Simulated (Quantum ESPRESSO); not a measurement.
# Ag4Pt3 in Quantum ESPRESSO: notebook, part 2 of 2

Quantum ESPRESSO 7.5. The steps go on from the part before.

**4. Work function, PBE+D3(BJ)**

Input file pw.in:

```
&CONTROL
  calculation = 'scf'
  prefix = 'pwscf'
  outdir = './tmp'
  pseudo_dir = './pseudo'
  tprnfor = .true.
  disk_io = 'low'
/
&SYSTEM
  ibrav = 0
  celldm(1) = 8
  nat = 7
  ntyp = 2
  ecutwfc = 50
  ecutrho = 250
  nbnd = 79
  occupations = 'smearing'
  smearing = 'gaussian'
  degauss = 0.01469973
  vdw_corr = 'grimme-d3'
  dftd3_version = 4
/
&ELECTRONS
  conv_thr = 7d-09
  electron_maxstep = 150
  mixing_beta = 0.3
  mixing_mode = 'local-TF'
  tqr = .true.
/
ATOMIC_SPECIES
Ag   107.8682 ag_pbe_v1.4.uspp.F.UPF
Pt   195.0840 pt_pbe_v1.4.uspp.F.UPF
CELL_PARAMETERS alat
  0.6573995316931   0.0000000000000   0.0000000000000
 -0.3286997658365   0.5693246948764   0.0000000000000
  0.0000000000000   0.0000000000000   6.9412758700096
ATOMIC_POSITIONS crystal
Ag     0.0000000000    0.0000000000    0.2552294816
Pt     0.6666666700    0.3333333400    0.3368196544
Ag     0.0000000000    0.0000000000    0.4184098272
Pt     0.6666666700    0.3333333400    0.5000000000
Ag     0.0000000000    0.0000000000    0.5815901728
Pt     0.6666666700    0.3333333400    0.6631803456
Ag     0.0000000000    0.0000000000    0.7447705184
K_POINTS automatic
11 11 1 0 0 0
```

Input file pp_density.in:

```
&INPUTPP
  prefix = 'pwscf'
  outdir = './tmp'
  filplot = 'density.dat'
  plot_num = 0
/
&PLOT
  nfile = 1
  filepp(1) = 'density.dat'
  iflag = 3
  output_format = 6
  fileout = 'density.cube'
/
```

Input file pp_potential.in:

```
&INPUTPP
  prefix = 'pwscf'
  outdir = './tmp'
  filplot = 'potential.dat'
  plot_num = 11
/
&PLOT
  nfile = 1
  filepp(1) = 'potential.dat'
  iflag = 3
  output_format = 6
  fileout = 'potential.cube'
/
```

Potentials or basis: GBRV 1.5 PBE.

The run is started by

```sh
$ OMP_NUM_THREADS=1 mpirun -n 2 pw.x -nk 2 -in pw.in > pw.out
$ OMP_NUM_THREADS=1 mpirun -n 1 pp.x -in pp_density.in > pp_density.out
$ OMP_NUM_THREADS=1 mpirun -n 1 pp.x -in pp_potential.in > pp_potential.out
```

pw.out:

```text
This program is part of the open-source Quantum ESPRESSO suite
     for quantum simulation of materials; please cite
[... 13 lines left out ...]
     --------------------
     sticks:   dense  smooth     PW     G-vecs:    dense   smooth      PW
     Sum         475     379    121                88737    63579   10927

     Using Slab Decomposition

     bravais-lattice index     =            0
     lattice parameter (alat)  =       8.0000  a.u.
     unit-cell volume          =    1330.1441 (a.u.)^3
     number of atoms/cell      =            7
     number of atomic types    =            2
     number of electrons       =       124.00
     number of Kohn-Sham states=           79
     kinetic-energy cutoff     =      50.0000  Ry
     charge density cutoff     =     250.0000  Ry
     scf convergence threshold =      7.0E-09
     mixing beta               =       0.3000
     number of iterations used =            8  local-TF  mixing
     Exchange-correlation=  SLA  PW   PBX  PBC
                           (   1   4   3   4   0   0   0)

     celldm(1)=   8.000000  celldm(2)=   0.000000  celldm(3)=   0.000000
     celldm(4)=   0.000000  celldm(5)=   0.000000  celldm(6)=   0.000000

     crystal axes: (cart. coord. in units of alat)
               a(1) = (   0.657400   0.000000   0.000000 )
               a(2) = (  -0.328700   0.569325   0.000000 )
               a(3) = (   0.000000   0.000000   6.941276 )

     reciprocal axes: (cart. coord. in units 2 pi/alat)
               b(1) = (  1.521145  0.878233 -0.000000 )
               b(2) = (  0.000000  1.756467  0.000000 )
               b(3) = (  0.000000 -0.000000  0.144066 )

     PseudoPot. # 1 for Ag read from file:
     ag_pbe_v1.4.uspp.F.UPF
     Pseudo is Ultrasoft + core correction, Zval = 19.0
     Generated by new atomic code, or converted to UPF format
     Using radial grid of  887 points,  6 beta functions with:
                l(1) =   0
                l(2) =   0
                l(3) =   1
                l(4) =   1
                l(5) =   2
                l(6) =   2
     Q(r) pseudized with  6 coefficients,  rinner =    1.300   1.300   1.300
                                                       1.300   1.300

     PseudoPot. # 2 for Pt read from file:
     pt_pbe_v1.4.uspp.F.UPF
     Pseudo is Ultrasoft + core correction, Zval = 16.0
     Generated by new atomic code, or converted to UPF format
[... 70 lines left out ...]

     Dense  grid:    88737 G-vectors     FFT dimensions: (  27,  27, 288)

     Smooth grid:    63579 G-vectors     FFT dimensions: (  24,  24, 250)
     Real space treatment of Q(r)

     Initializing real-space augmentation for DENSE grid
     Message from routine real_space_q:
     integrated real space q too different from target q
     Largest difference:   0.000066 for atom type # 2

     Initial potential from superposition of free atoms

     starting charge     120.4998, renormalised to     124.0000

     negative rho (up, down):  5.578E-01 0.000E+00
     Starting wfcs are   88 randomized atomic wfcs

     Self-consistent Calculation

     iteration #  1     ecut=    50.00 Ry     beta= 0.30
     Davidson diagonalization with overlap
     ethr =  1.00E-02,  avg # of iterations =  6.7

     negative rho (up, down):  5.473E-01 0.000E+00
[... 148 lines left out ...]
     iteration # 18     ecut=    50.00 Ry     beta= 0.30
     Davidson diagonalization with overlap
     ethr =  1.88E-11,  avg # of iterations =  1.0

     negative rho (up, down):  5.191E-01 0.000E+00

     End of self-consistent calculation

          k = 0.0000 0.0000 0.0000 (  7847 PWs)   bands (ev):

   -82.7223 -82.7223 -82.6107 -82.6107 -46.1708 -46.1689 -46.1205 -46.1205
   -46.1204 -46.1204 -46.0314 -46.0314 -46.0195 -46.0195 -46.0195 -46.0195
   -43.1432 -43.1432 -43.1085 -43.1085 -43.1085 -43.1085 -43.0764 -43.0271
   -43.0271   0.4325   0.7828   1.1984   2.5064   2.5513   2.7172   2.7214
     4.5015   4.5015   4.5255   4.5255   4.6307   4.6433   4.6433   4.6438
     4.6438   4.7455   4.9041   4.9170   5.4510   5.4510   5.5636   5.5636
     5.7756   5.7756   5.8146   5.8146   6.0173   6.2271   6.2271   6.4025
     6.4025   6.5028   6.5028   7.1806   8.3759   8.3759   8.4262   8.4262
     8.4326   8.4326   8.6667   9.0353  13.0422  13.4868  13.9453  14.9661
    15.5046  17.1558  17.5691  19.8244  19.9390  22.1735  22.8374
[... 185 lines left out ...]
   -82.7001 -82.7001 -82.5885 -82.5885 -46.2735 -46.2732 -46.2364 -46.2363
   -46.1721 -46.1721 -46.1422 -46.1416 -46.1352 -46.1352 -46.0045 -46.0045
   -43.4153 -43.3809 -43.3809 -43.3495 -43.3151 -43.3151 -43.0289 -42.9796
   -42.9796   3.5271   3.5418   3.7745   3.7754   3.8920   3.9704   4.0812
     4.1353   4.1642   4.1900   4.3219   4.4060   4.5103   4.5717   4.6889
     4.6982   4.7719   4.8016   5.0194   5.0219   5.4651   5.5869   5.9788
     6.1638   6.4259   6.4631   6.8268   6.8709   6.9422   7.2049   7.2431
     7.3151   7.7807   8.0379   8.2594  12.8254  13.0449  13.3574  13.4748
    13.6109  13.7538  14.2560  15.2484  15.3736  15.5245  15.6061  15.8785
    16.6817  16.7078  17.1812  17.5953  18.0467  18.4013  18.7603

     the Fermi energy is     8.9120 ev

!    total energy              =   -1814.81568355 Ry
     estimated scf accuracy    <          5.8E-09 Ry
     smearing contrib. (-TS)   =      -0.00612591 Ry
     internal energy E=F+TS    =   -1814.80955764 Ry

     The total energy is F=E-TS. E is the sum of the following terms:
     one-electron contribution =  -14143.87579176 Ry
     hartree contribution      =    7109.31943142 Ry
     xc contribution           =    -286.72102532 Ry
     ewald contribution        =    5506.73695530 Ry
     DFT-D3 Dispersion         =      -0.26912728 Ry

     convergence has been achieved in  18 iterations

     negative rho (up, down):  5.191E-01 0.000E+00

     Forces acting on atoms (cartesian axes, Ry/au):

     atom    1 type  1   force =     0.00000000    0.00000000   -0.00101985
     atom    2 type  2   force =    -0.00000000   -0.00000000    0.00398941
     atom    3 type  1   force =     0.00000000    0.00000000   -0.00006123
     atom    4 type  2   force =     0.00000000   -0.00000000    0.00000000
     atom    5 type  1   force =     0.00000000   -0.00000000    0.00006123
     atom    6 type  2   force =     0.00000000   -0.00000000   -0.00398941
     atom    7 type  1   force =     0.00000000   -0.00000000    0.00101985

     Total force =     0.005824     Total SCF correction =     0.000315

=------------------------------------------------------------------------------=
   JOB DONE.
=------------------------------------------------------------------------------=
```

pp_potential.out:

```text
This program is part of the open-source Quantum ESPRESSO suite
     for quantum simulation of materials; please cite
         "P. Giannozzi et al., J. Phys.:Condens. Matter 21 395502 (2009);
         "P. Giannozzi et al., J. Phys.:Condens. Matter 29 465901 (2017);
         "P. Giannozzi et al., J. Chem. Phys. 152 154105 (2020);
     in publications or presentations arising from this work. More details at

     IMPORTANT: XC functional enforced from input :
     Exchange-correlation= PBE
                           (   1   4   3   4   0   0   0)
     Any further DFT definition will be discarded
     Please, verify this is what you really want

     G-vector sticks info
     --------------------
     sticks:   dense  smooth     PW     G-vecs:    dense   smooth      PW
     Sum         475     379    121                88737    63579   10927

     Using Slab Decomposition

     Initializing real-space augmentation for DENSE grid
     Message from routine real_space_q:
     integrated real space q too different from target q
     Largest difference:   0.000066 for atom type # 2

     negative rho (up, down):  5.191E-01 0.000E+00

     Calling punch_plot, plot_num =  11
     Writing data to file  potential.dat
     Reading data from file  potential.dat

     Writing data to be plotted to file potential.cube
     Plot Type: 3D                     Output format: Gaussian cube

=------------------------------------------------------------------------------=
   JOB DONE.
=------------------------------------------------------------------------------=
```

It took 2.6 min on 2 MPI ranks of Arm Neoverse V2, shared host; peak memory 0.64 GiB.

What came out:

```yaml
Free_energy: -24691.8253 eV
Largest_force: 0.103 eV/Å
Band_gap_on_the_k_mesh: none (metal or under the smearing width)
Work_function_of_the_upper_face: 4.85 eV
Work_function_of_the_lower_face: 4.85 eV
```

Forces in eV/Å, atoms in the order of the input:
```
Ag   0.000  0.000 -0.026
Pt   0.000  0.000  0.103
Ag   0.000  0.000 -0.002
Pt   0.000  0.000  0.000
Ag   0.000  0.000  0.002
Pt   0.000  0.000 -0.103
Ag   0.000  0.000  0.026
```

Caveat: real space augmentation costs some meV and hundredths of eV per Å.

**5. The runs side by side**

```tsv
level	potentials or basis	cutoff (eV)	smearing	boundary across the vacuum	real-space augmentation (tqr)	tefield	dipfield	emaxpos	gap on the mesh (eV)	largest force (eV/Å)	work function (eV)
PW91	GBRV 1.5 PBE	680	cold 0.1 eV	none	yes	-	-	-	none	0.19	4.94
PW91	SG15 PBE 1.2	952	methfessel-paxton 0.05 eV	dipole	-	yes	yes	0.983	none	0.22	4.96
PBE+D3(BJ)	GBRV 1.5 PBE	680	gaussian 0.2 eV	none	yes	-	-	-	none	0.10	4.85
```

Alike in all rows: task work function; no spin polarisation; cell as given; k mesh 11 × 11 × 1.

Caveats: the potentials were made for another functional, which shifts forces and pressure (some runs); real space augmentation costs some meV and hundredths of eV per Å (some runs).

Absolute energies hang on the potentials; compare differences alone.
